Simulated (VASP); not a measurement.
# TiNi (P2_1/m) in VASP: further runs, part 3 of 3

VASP 6.6.1.

### Step 4. Relaxation of cell and atoms, r2SCAN

INCAR

```
  PREC = Accurate
  ENCUT = 600
  EDIFF = 1E-6
  ISMEAR = 1
  SIGMA = 0.1
  LREAL = F
  LASPH = T
  NELM = 80
  ALGO = Normal
  ISIF = 3
  LWAVE = F
  LCHARG = F
  METAGGA = R2SCAN
  LMIXTAU = T
  IBRION = 2
  NSW = 90
  EDIFFG = -0.01
  KPAR = 2
```

KPOINTS

```
regular mesh
0
Gamma
  14 10 8
```

POSCAR

```
TiNi
1.0
    2.8837000000      0.0000000000      0.0000000000
    0.0000000000      4.1062000000      0.0000000000
   -0.6445746915      0.0000000000      4.6226773873
Ti Ni
2 2
Direct
    0.4113000000      0.7500000000      0.7184000000
    0.5887000000      0.2500000000      0.2816000000
    0.9613000000      0.2500000000      0.8252000000
    0.0387000000      0.7500000000      0.1748000000
```

Potentials or basis: VASP PAW PBE potentials, release 64 (Ti_sv, Ni).

The run is started by

```
cat potpaw_PBE.64/Ti_sv/POTCAR potpaw_PBE.64/Ni/POTCAR > POTCAR
mpirun -np 2 vasp_std > vasp.out
```

OUTCAR:

```text
PREC = Accurate
   ENCUT = 600
   EDIFF = 1E-6
   ISMEAR = 1
   LREAL = F
   LASPH = T
   NELM = 80
   ISIF = 3
   METAGGA = R2SCAN
   IBRION = 2
   NSW = 90
   EDIFFG = -0.01

 ion  position               nearest neighbor table
   1  0.411  0.750  0.718-   4 2.51   3 2.52   3 2.52   4 2.60   3 2.60   3 2.60   4 2.62
   2  0.589  0.250  0.282-   3 2.51   4 2.52   4 2.52   3 2.60   4 2.60   4 2.60   3 2.62
   3  0.961  0.250  0.825-   2 2.51   1 2.52   1 2.52   2 2.60   1 2.60   1 2.60   4 2.61   4 2.61
                             2 2.62
   4  0.039  0.750  0.175-   1 2.51   2 2.52   2 2.52   1 2.60   2 2.60   2 2.60   3 2.61   3 2.61
                             1 2.62

  LATTYP: Found a simple monoclinic cell.
 ALAT       =     2.8837000000
 B/A-ratio  =     1.4239345286
 C/A-ratio  =     1.6185456185
 COS(beta)  =    -0.1381014465

  Lattice vectors:

 A1 = (   2.8837000000,   0.0000000000,   0.0000000000)
 A2 = (   0.0000000000,   4.1062000000,   0.0000000000)
 A3 = (  -0.6445746915,   0.0000000000,   4.6226773873)

Analysis of symmetry for initial positions (statically):
=====================================================================
 Subroutine PRICEL returns:
 Original cell was already a primitive cell.

 Routine SETGRP: Setting up the symmetry group for a
[... 285 lines left out ...]

  energy  without entropy=      -51.3938675198  energy(sigma->0) =      -51.39346500

[... ionic steps 4 to 36 ...]

--------------------------------------- Ionic step       37  -------------------------------------------

 number of electron      44.0000001 magnetization

------------------------ aborting loop because EDIFF is reached ----------------------------------------
[... 71 lines left out ...]
--------------------------------------- Ionic step       39  -------------------------------------------

 number of electron      44.0000003 magnetization

 Free energy of the ion-electron system (eV)
  ---------------------------------------------------
  ext. energy  EPLUGINS =         0.00000000
  ---------------------------------------------------
  free energy    TOTEN  =       -51.41318406 eV

  energy without entropy =      -51.41452772  energy(sigma->0) =      -51.41363195

 E-fermi :   9.2767     XC(G=0): -13.4231

 val. band max:        9.2659608614   @ k =   0.4286   0.4000   0.3750
 cond. band min:       9.2780109087   @ k =  -0.1429   0.0000   0.3750
 fundamental gap:      0.0120500472
 Fermi energy:         9.2766826303

 k-point     1 :       0.0000    0.0000    0.0000
  band No.  band energies     occupation
      1     -50.1706      2.00000
      2     -50.1309      2.00000
      3     -25.4425      2.00000
      4     -25.4099      2.00000
      5     -25.2989      2.00000
      6     -25.2241      2.00000
[... 685 lines left out ...]
     25      10.2759     -0.00000
     26      10.6807     -0.00000

 [... further k-points ...]

------------------------ aborting loop because EDIFF is reached ----------------------------------------

  FORCE on cell =-STRESS in cart. coord.  units (eV):
  Direction    XX          YY          ZZ          XY          YZ          ZX
  --------------------------------------------------------------------------------------
  -------------------------------------------------------------------------------------
  Total       -0.0182987     -0.0059256      0.0030884      0.0000000      0.0000000     -0.0009075
  in kB       -0.5409284     -0.1751680      0.0912968      0.0000000      0.0000000     -0.0268280
  external PRESSURE =      -0.2082665 kB  Pullay stress =       0.0000000 kB
[... 19 lines left out ...]
  FREE ENERGIE OF THE ION-ELECTRON SYSTEM (eV)
  ---------------------------------------------------
  free  energy   TOTEN  =       -51.4131840627 eV

  energy  without entropy=      -51.4145277187  energy(sigma->0) =      -51.41363195

 reached required accuracy - stopping structural energy minimisation
```

CONTCAR:

```text
TiNi
   1.00000000000000
     2.9152251765389741    0.0000000000000000   -0.1206229053585071
     0.0000000000000000    3.9852727096654283    0.0000000000000000
    -0.8430903982925873    0.0000000000000000    4.6999738772126625
  Ti              Ni
     2     2
Direct
     0.3859367430730897    0.7500000000000000    0.7170568151483167
     0.6140632569269102    0.2500000000000000    0.2829431848516832
     0.9345340043681474    0.2500000000000000    0.8288011330786221
     0.0654659956318526    0.7500000000000000    0.1711988669213781

  0.00000000E+00  0.00000000E+00  0.00000000E+00
  0.00000000E+00  0.00000000E+00  0.00000000E+00
  0.00000000E+00  0.00000000E+00  0.00000000E+00
  0.00000000E+00  0.00000000E+00  0.00000000E+00
```

Wall time 2.7 h (2 MPI ranks of Intel Xeon 6975P-C (Granite Rapids), shared host); peak memory 0.65 GiB.

What came out:

```
Free energy                            : -51.4132 eV
Relaxed volume                         : 13.55 Å³/atom
Relaxed cell                           : a = 2.918 Å, b = 3.985 Å, c = 4.775 Å, α = 90.00°, β = 102.54°, γ = 90.00°
Space group after relaxing (to 0.05 Å) : P2_1/m (No. 11)
Energy gained by relaxing              : 8.2 meV/atom
Ionic steps                            : 39
Pressure after relaxing                : 0.0 GPa
Largest force after relaxing           : 0.006 eV/Å
Band gap on the k mesh                 : none (metal or under the smearing width)
```

Forces in eV/Å, atoms in the order of the input:
```
Ti  -0.006  0.000  0.002
Ti   0.006  0.000 -0.002
Ni  -0.003  0.000 -0.001
Ni   0.003  0.000  0.001
```

Step by step:
```csv
step,energy change (eV),largest force (eV/Å),pressure (GPa),volume (Å³)
1,0.0000,0.1389,-2.77,54.74
2,-0.0059,0.0988,3.34,52.88
3,-0.0130,0.0943,0.60,53.65
4,-0.0182,0.0883,0.37,53.76
5,-0.0207,0.0977,0.03,53.91
6,-0.0226,0.0786,0.09,53.98
7,-0.0250,0.1003,-0.29,54.17
8,-0.0267,0.0977,0.09,54.05
9,-0.0279,0.0927,1.04,53.80
10,-0.0287,0.0783,0.96,53.85
11,-0.0300,0.0447,0.47,54.00
12,-0.0292,0.0881,-0.52,54.30
13,-0.0303,0.0589,0.07,54.11
14,-0.0307,0.0540,0.08,54.13
15,-0.0315,0.0391,-0.21,54.21
16,-0.0318,0.0281,-0.62,54.35
17,-0.0319,0.0264,-0.57,54.31
18,-0.0322,0.0200,-0.39,54.22
19,-0.0322,0.0202,0.15,54.07
20,-0.0323,0.0175,0.15,54.12
21,-0.0323,0.0179,-0.01,54.17
22,-0.0323,0.0176,-0.09,54.16
23,-0.0323,0.0171,0.01,54.14
24,-0.0324,0.0175,0.03,54.14
25,-0.0325,0.0127,0.04,54.13
26,-0.0324,0.0208,0.14,54.11
27,-0.0325,0.0144,0.15,54.12
28,-0.0325,0.0133,0.04,54.16
29,-0.0325,0.0122,-0.08,54.20
30,-0.0326,0.0114,-0.11,54.20
31,-0.0327,0.0068,-0.14,54.19
32,-0.0328,0.0137,-0.10,54.18
33,-0.0328,0.0103,0.01,54.14
34,-0.0328,0.0067,0.17,54.09
35,-0.0328,0.0077,0.24,54.10
36,-0.0328,0.0090,0.15,54.12
37,-0.0329,0.0054,0.17,54.12
38,-0.0329,0.0050,0.11,54.15
39,-0.0330,0.0062,-0.02,54.20
```

Final structure:
```
Ti Ni
1.0
     2.91523    0.00000   -0.12062
     0.00000    3.98527    0.00000
    -0.84309    0.00000    4.69997
Ti Ni
2 2
Direct
  0.38594 0.75000 0.71706
  0.61406 0.25000 0.28294
  0.93453 0.25000 0.82880
  0.06547 0.75000 0.17120
```

Levels at points of the mesh, in eV from the Fermi level:
```
           k point  band 18  band 19  band 20  band 21  band 22  band 23  band 24  band 25  band 26
(0.00, 0.00, 0.00)    -1.79    -1.76    -1.66    -0.64     0.34     0.58     0.67     1.64     2.00
(0.50, 0.00, 0.00)    -2.10    -1.50    -1.31    -1.19    -0.62    -0.15     0.67     1.21     1.42
(0.00, 0.50, 0.00)    -2.11    -1.75    -1.75    -0.75    -0.75     0.59     0.59     1.27     1.27
(0.50, 0.50, 0.00)    -2.09    -0.96    -0.96    -0.61    -0.61    -0.11    -0.11     0.94     0.94
(0.00, 0.00, 0.50)    -2.13    -1.91    -1.83    -0.75     0.20     0.33     0.87     0.90     1.62
(0.50, 0.00, 0.50)    -1.87    -1.51    -1.29    -0.97    -0.52     0.01     0.81     0.92     2.01
(0.00, 0.50, 0.50)    -2.46    -1.84    -1.84    -1.28    -1.28     0.48     0.48     1.48     1.48
(0.50, 0.50, 0.50)    -1.74    -0.84    -0.84    -0.17    -0.17     0.25     0.25     0.72     0.72
```

Caveat: the PAW data sets were made with another functional, which shifts forces and pressure a little.

### Step 5. Relaxation of cell and atoms, r2SCAN

This run uses another cell than the first one, of 13.55 Å³/atom, 0.990 times its volume.

Edit INCAR of step 4 so:

```diff
@@ -2,3 +2,3 @@
   ENCUT = 600
-  EDIFF = 1E-6
+  EDIFF = 1E-7
   ISMEAR = 1
@@ -16,3 +16,3 @@
   NSW = 90
-  EDIFFG = -0.01
+  EDIFFG = -0.005
   KPAR = 2
```

KPOINTS is that of step 4.

POSCAR

```
TiNi                                    
1.0
    2.9152251765      0.0000000000     -0.1206229054
    0.0000000000      3.9852727097      0.0000000000
   -0.8430903983      0.0000000000      4.6999738772
  Ti              Ni            
     2     2
Direct
     0.3859367430730897    0.7500000000000000    0.7170568151483167
     0.6140632569269102    0.2500000000000000    0.2829431848516832
     0.9345340043681474    0.2500000000000000    0.8288011330786221
     0.0654659956318526    0.7500000000000000    0.1711988669213781
```

The run is started by

```
cat potpaw_PBE.64/Ti_sv/POTCAR potpaw_PBE.64/Ni/POTCAR > POTCAR
mpirun -np 2 vasp_std > vasp.out
```

It took 13 min on 2 MPI ranks of Intel Xeon 6975P-C (Granite Rapids), shared host; peak memory 0.62 GiB.

Results (log left out):

| Item | Value |
| --- | --- |
| Free energy | -51.4127 eV |
| Relaxed volume | 13.54 Å³/atom |
| Relaxed cell | a = 2.917 Å, b = 3.985 Å, c = 4.774 Å, α = 90.00°, β = 102.53°, γ = 90.00° |
| Space group after relaxing (to 0.05 Å) | P2_1/m (No. 11) |
| Energy gained by relaxing | 0.0 meV/atom |
| Ionic steps | 2 |
| Pressure after relaxing | 0.0 GPa |
| Largest force after relaxing | 0.005 eV/Å |
| Band gap on the k mesh | none (metal or under the smearing width) |

Forces in eV/Å, atoms in the order of the input:
```
Ti  -0.005  0.000 -0.002
Ti   0.005  0.000  0.002
Ni  -0.002  0.000 -0.002
Ni   0.002  0.000  0.002
```

Final structure:
```
CELL_PARAMETERS angstrom
2.91415 0.00000 -0.12052
0.00000 3.98463 0.00000
-0.84264 0.00000 4.69942
ATOMIC_POSITIONS crystal
Ti 0.38583 0.75000 0.71707
Ti 0.61417 0.25000 0.28293
Ni 0.93448 0.25000 0.82878
Ni 0.06552 0.75000 0.17122
```

Levels at points of the mesh, in eV from the Fermi level:
| k point | band 20 | band 21 | band 22 | band 23 | band 24 | band 25 |
| --- | --- | --- | --- | --- | --- | --- |
| (0.00, 0.00, 0.00) | -1.66 | -0.64 | 0.34 | 0.58 | 0.67 | 1.64 |
| (0.50, 0.00, 0.00) | -1.31 | -1.19 | -0.62 | -0.15 | 0.67 | 1.21 |
| (0.00, 0.50, 0.00) | -1.75 | -0.75 | -0.75 | 0.59 | 0.59 | 1.27 |
| (0.50, 0.50, 0.00) | -0.96 | -0.61 | -0.61 | -0.11 | -0.11 | 0.94 |
| (0.00, 0.00, 0.50) | -1.83 | -0.75 | 0.20 | 0.33 | 0.87 | 0.90 |
| (0.50, 0.00, 0.50) | -1.29 | -0.97 | -0.52 | 0.01 | 0.81 | 0.92 |
| (0.00, 0.50, 0.50) | -1.84 | -1.28 | -1.28 | 0.48 | 0.48 | 1.48 |
| (0.50, 0.50, 0.50) | -0.84 | -0.17 | -0.17 | 0.25 | 0.25 | 0.72 |

Caveat: the PAW data sets were made with another functional, which shifts forces and pressure a little. Spin polarisation is off, so any magnetic state and its effect on volume and gap are missing.
